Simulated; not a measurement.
# CuHgSBr, a database entry at a rescaled volume

```yaml
crystal:
  lattice:
    - [9.96714, 0.00000, 0.00000]
    - [0.00000, 9.14541, 0.00000]
    - [0.00000, 0.00000, 4.12071]
  atoms:
    - { symbol: Hg, position: [0.25000, 0.22347, 0.50000] }
    - { symbol: Hg, position: [0.75000, 0.77653, 0.50000] }
    - { symbol: Br, position: [0.25000, 0.97790, 0.00000] }
    - { symbol: Br, position: [0.75000, 0.02210, 0.00000] }
    - { symbol: Hg, position: [0.50000, 0.50000, 0.50000] }
    - { symbol: Hg, position: [0.00000, 0.50000, 0.50000] }
    - { symbol: S, position: [0.48520, 0.24280, 0.50000] }
    - { symbol: S, position: [0.51480, 0.75720, 0.50000] }
    - { symbol: S, position: [0.98520, 0.75720, 0.50000] }
    - { symbol: S, position: [0.01480, 0.24280, 0.50000] }
    - { symbol: Br, position: [0.25000, 0.53710, 0.00000] }
    - { symbol: Br, position: [0.75000, 0.46290, 0.00000] }
    - { symbol: Cu, position: [0.57580, 0.20640, 0.00000] }
    - { symbol: Cu, position: [0.42420, 0.79360, 0.00000] }
    - { symbol: Cu, position: [0.07580, 0.79360, 0.00000] }
    - { symbol: Cu, position: [0.92420, 0.20640, 0.00000] }
```

Single point with PBE, no spin polarisation. Cutoff 420 eV, PAW datasets, 3×3×6 Γ-centred k mesh, fermi-dirac filling (width 0.1 eV).

(1) What is the band gap?

(2) Which atom feels the largest force, and which way?

(3) Which element gives electrons and which takes them?

(4) Describe some of the short contacts.

(5) What is the character of the valence top and the conduction bottom?

(6) What does the stress say?

(7) Is it stable against the elements?

Origin: a database entry at a rescaled volume. Caveats: an odd or shifted mesh can miss the band edges, so this level's true gap may be smaller; no spin-orbit coupling, which can shift this gap by tenths of an eV.

## Answers

(1) The gap on the k mesh is 0.87 eV; the mesh may miss the band edges, so the true gap of this level can be smaller.

(2) The largest is on S8 (and as large on other atoms): 0.92 eV/Å, components (-0.80, 0.47, 0.00). It makes 65° with the line to a nearest neighbour, Cu14 at 2.27 Å.

(3) Bader charges in e: Cu +0.50, Hg +0.54, S -0.50, Br -0.58 to -0.49. In the mean Hg gives up most and Br takes most.

(4) S–Cu at 2.27 Å: least valence density 0.53 e/Å³ and ELF 0.23 there. Hg–S at 2.35 Å: least valence density 0.70 e/Å³ and ELF 0.51 there. Br–Cu at 2.42 Å: least valence density 0.42 e/Å³ and ELF 0.21 there. Both are smooth PAW fields, read partly inside the augmentation spheres.

(5) Within 0.7 eV of the edges, the states project mainly on Cu d (63 %), Br p (16 %) and S p (15 %) below the gap and on Hg s (26 %), S p (24 %) and Cu s (15 %) above it.

(6) The pressure is 3.3 GPa (compression positive), so with the atoms held at these fractions the cell would first expand; the forces are large, so a full relaxation may end otherwise. The principal stresses 1.1, 4.3, 4.5 GPa differ, so its shape would change too.

(7) -0.27 eV an atom against the elements' usual phases (free molecules for gases, crystals otherwise, with no correction for O₂ or N₂), so it is bound against them; other compounds may still compete. Relaxing would lower it.

Time and hardware: the run behind this (16 atoms in its input) needed 4.3 min of wall time on one thread (processor not recorded). The program was a development build.
